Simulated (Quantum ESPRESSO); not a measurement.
# MoW (Cmmm) in Quantum ESPRESSO: single point with PBEsol

Aim: the single point of MoW with PBEsol.

Everything below comes from runs of Quantum ESPRESSO 7.5. Logs are shortened: lines on timing, memory, paths and dates and some standing lists are left out, and cuts for length are marked.

### 1 The structure

Symmetry: Cmmm, No. 65, orthorhombic system. The conventional cell has a = 3.159 Å, b = 4.469 Å, c = 4.487 Å, α = 90.00°, β = 90.00°, γ = 90.00°. Around W (site symmetry mmm) lie 4 W at 2.74 Å and 4 Mo at 2.74 Å. Mo (site symmetry mmm) has 4 Mo at 2.74 Å and 4 W at 2.74 Å as nearest neighbours.

The cell comes from a database or a generator and needn't be the stable form of this composition.

### 2 Single point, PBEsol

File run.py:

```python
import numpy as np
from ase.calculators.espresso import Espresso, EspressoProfile
from ase.io import read

atoms = read('POSCAR')

input_data = {
    'control': {'calculation': 'scf', 'prefix': 'pwscf', 'outdir': './tmp', 'tprnfor': True, 'tstress': True, 'disk_io': 'nowf'},
    'system': {'ecutwfc': 56.0, 'ecutrho': 448.0, 'nbnd': 21, 'occupations': 'smearing', 'smearing': 'fd', 'degauss': 0.00367493},
    'electrons': {'conv_thr': 4e-10, 'electron_maxstep': 120, 'mixing_beta': 0.5},
}
pseudopotentials = {'Mo': 'mo_pbesol_v1.uspp.F.UPF', 'W': 'w_pbesol_v1.2.uspp.F.UPF'}
profile = EspressoProfile(command='mpirun -n 2 pw.x -nk 2', pseudo_dir='pseudo')
dft = Espresso(profile=profile, input_data=input_data, pseudopotentials=pseudopotentials, kpts=(10, 10, 6), koffset=(0, 0, 0))
atoms.calc = dft

print(f'energy {atoms.get_potential_energy():.8f} eV')
print('forces (eV/A)')
print(np.round(atoms.get_forces(), 6))
print('stress (eV/A^3, Voigt)')
print(np.round(atoms.get_stress(), 8))
print(f'Fermi level {dft.get_fermi_level():.4f} eV')
```

File POSCAR:

```
MoW
1.0
    1.5792827000     -2.2342993900      0.0000000000
    1.5792827000      2.2342993900      0.0000000000
    0.0000000000      0.0000000000      4.4865940400
W Mo
1 1
Direct
    0.5000000000      0.5000000000      0.5000000000
    0.0000000000      0.0000000000      0.0000000000
```

Potentials or basis: GBRV 1.5 PBEsol.

Started as:

```sh
> OMP_NUM_THREADS=1 python run.py
```

Log:

```text
energy -4059.75185299 eV
forces (eV/A)
[[0. 0. 0.]
 [0. 0. 0.]]
stress (eV/A^3, Voigt)
[ 0.02983186  0.03602391  0.04182575 -0.         -0.          0.        ]
Fermi level 21.7686 eV
```

espresso.pwi:

```text
&CONTROL
   calculation      = 'scf'
   tstress          = .true.
   tprnfor          = .true.
   outdir           = './tmp'
   prefix           = 'pwscf'
   disk_io          = 'nowf'
   pseudo_dir       = 'pseudo'
/
&SYSTEM
   nbnd             = 21
   ecutwfc          = 56.0
   ecutrho          = 448.0
   occupations      = 'smearing'
   degauss          = 0.00367493
   smearing         = 'fd'
   ntyp             = 2
   nat              = 2
   ibrav            = 0
/
&ELECTRONS
   electron_maxstep = 120
   conv_thr         = 4e-10
   mixing_beta      = 0.5
/
&IONS
/
&CELL
/
&FCP
/
&RISM
/
ATOMIC_SPECIES
W 183.84 w_pbesol_v1.2.uspp.F.UPF
Mo 95.95 mo_pbesol_v1.uspp.F.UPF

K_POINTS automatic
10 10 6  0 0 0

CELL_PARAMETERS angstrom
1.57928270000000 -2.23429939000000 0.00000000000000
1.57928270000000 2.23429939000000 0.00000000000000
0.00000000000000 0.00000000000000 4.48659404000000

ATOMIC_POSITIONS angstrom
W 1.5792827000 0.0000000000 2.2432970200  
Mo 0.0000000000 0.0000000000 0.0000000000
```

espresso.pwo:

```text
This program is part of the open-source Quantum ESPRESSO suite
     for quantum simulation of materials; please cite
         "P. Giannozzi et al., J. Phys.:Condens. Matter 21 395502 (2009);
         "P. Giannozzi et al., J. Phys.:Condens. Matter 29 465901 (2017);
         "P. Giannozzi et al., J. Chem. Phys. 152 154105 (2020);
     in publications or presentations arising from this work. More details at

Warning: card &CELL ignored
Warning: card &FCP ignored
Warning: card &RISM ignored

     Message from routine setup:
     using ibrav=0 with symmetry is DISCOURAGED, use correct ibrav instead

     K-points division:     npool     =       2
     Subspace diagonalization in iterative solution of the eigenvalue problem:
     a serial algorithm will be used

     G-vector sticks info
     --------------------
     sticks:   dense  smooth     PW     G-vecs:    dense   smooth      PW
     Sum         905     451    151                34249    12111    2305

     Using Slab Decomposition

     bravais-lattice index     =            0
     lattice parameter (alat)  =       5.1705  a.u.
     unit-cell volume          =     213.6705 (a.u.)^3
     number of atoms/cell      =            2
     number of atomic types    =            2
     number of electrons       =        28.00
     number of Kohn-Sham states=           21
     kinetic-energy cutoff     =      56.0000  Ry
     charge density cutoff     =     448.0000  Ry
     scf convergence threshold =      4.0E-10
     mixing beta               =       0.5000
     number of iterations used =            8  plain     mixing
     Exchange-correlation= SLA  PW   PSX  PSC
                           (   1   4  10   8   0   0   0)

     celldm(1)=   5.170474  celldm(2)=   0.000000  celldm(3)=   0.000000
     celldm(4)=   0.000000  celldm(5)=   0.000000  celldm(6)=   0.000000

     crystal axes: (cart. coord. in units of alat)
               a(1) = (   0.577203  -0.816601   0.000000 )
               a(2) = (   0.577203   0.816601   0.000000 )
               a(3) = (   0.000000   0.000000   1.639779 )

     reciprocal axes: (cart. coord. in units 2 pi/alat)
               b(1) = (  0.866247 -0.612294  0.000000 )
               b(2) = (  0.866247  0.612294 -0.000000 )
               b(3) = ( -0.000000  0.000000  0.609838 )

     PseudoPot. # 1 for W  read from file:
     w_pbesol_v1.2.uspp.F.UPF
     Pseudo is Ultrasoft + core correction, Zval = 14.0
[... 33 lines left out ...]

   Cartesian axes

     site n.     atom                  positions (alat units)
         1        W      tau(   1) = (   0.5772027   0.0000000   0.8198894  )
         2        Mo     tau(   2) = (   0.0000000   0.0000000   0.0000000  )

     number of k points=   124  Fermi-Dirac smearing, width (Ry)=  0.0037

     Number of k-points >= 100: set verbosity='high' to print them.

     Dense  grid:    34249 G-vectors     FFT dimensions: (  36,  36,  60)

     Smooth grid:    12111 G-vectors     FFT dimensions: (  25,  25,  45)

     Initial potential from superposition of free atoms

     starting charge      27.8987, renormalised to      28.0000

     negative rho (up, down):  6.251E-02 0.000E+00
     Starting wfcs are   26 randomized atomic wfcs

     Self-consistent Calculation

     iteration #  1     ecut=    56.00 Ry     beta= 0.50
     Davidson diagonalization with overlap
     ethr =  1.00E-02,  avg # of iterations =  2.4

     Threshold (ethr) on eigenvalues was too large:
     Diagonalizing with lowered threshold

     Davidson diagonalization with overlap
     ethr =  4.27E-04,  avg # of iterations =  1.5

     negative rho (up, down):  6.417E-02 0.000E+00
[... 28 lines left out ...]
     total energy              =    -298.38621166 Ry
     estimated scf accuracy    <       0.00052215 Ry

     iteration #  5     ecut=    56.00 Ry     beta= 0.50
     Davidson diagonalization with overlap
     c_bands:  1 eigenvalues not converged
     ethr =  1.86E-06,  avg # of iterations =  3.5

     negative rho (up, down):  6.710E-02 0.000E+00

     total energy              =    -298.38627546 Ry
     estimated scf accuracy    <       0.00004166 Ry
[... 37 lines left out ...]
     iteration # 10     ecut=    56.00 Ry     beta= 0.50
     Davidson diagonalization with overlap
     ethr =  1.95E-12,  avg # of iterations =  2.1

     negative rho (up, down):  6.700E-02 0.000E+00

     End of self-consistent calculation

     Number of k-points >= 100: set verbosity='high' to print the bands.

     the Fermi energy is    21.7686 ev

!    total energy              =    -298.38628370 Ry
     estimated scf accuracy    <          1.3E-10 Ry
     smearing contrib. (-TS)   =      -0.00083809 Ry
     internal energy E=F+TS    =    -298.38544560 Ry

     The total energy is F=E-TS. E is the sum of the following terms:
     one-electron contribution =     -32.97674714 Ry
     hartree contribution      =      33.43992270 Ry
     xc contribution           =     -60.22486513 Ry
     ewald contribution        =    -238.62375603 Ry

     convergence has been achieved in  10 iterations

     negative rho (up, down):  6.700E-02 0.000E+00

     Forces acting on atoms (cartesian axes, Ry/au):

     atom    1 type  1   force =     0.00000000    0.00000000    0.00000000
     atom    2 type  2   force =     0.00000000    0.00000000    0.00000000

     Total force =     0.000000     Total SCF correction =     0.000000

     Computing stress (Cartesian axis) and pressure

     negative rho (up, down):  6.700E-02 0.000E+00
          total   stress  (Ry/bohr**3)                   (kbar)     P=      -57.51
  -0.00032491  -0.00000000   0.00000000          -47.80       -0.00        0.00
  -0.00000000  -0.00039235   0.00000000           -0.00      -57.72        0.00
   0.00000000   0.00000000  -0.00045554            0.00        0.00      -67.01

=------------------------------------------------------------------------------=
   JOB DONE.
=------------------------------------------------------------------------------=
```

It took 34 s on 2 MPI ranks of Arm Neoverse V2, shared host; peak memory 0.4 GiB.

Results:

```
Free energy            : -4059.7522 eV
Pressure               : -5.8 GPa
Band gap on the k mesh : none (metal or under the smearing width)
```

Spin-orbit coupling is left out, which matters for the levels of W.
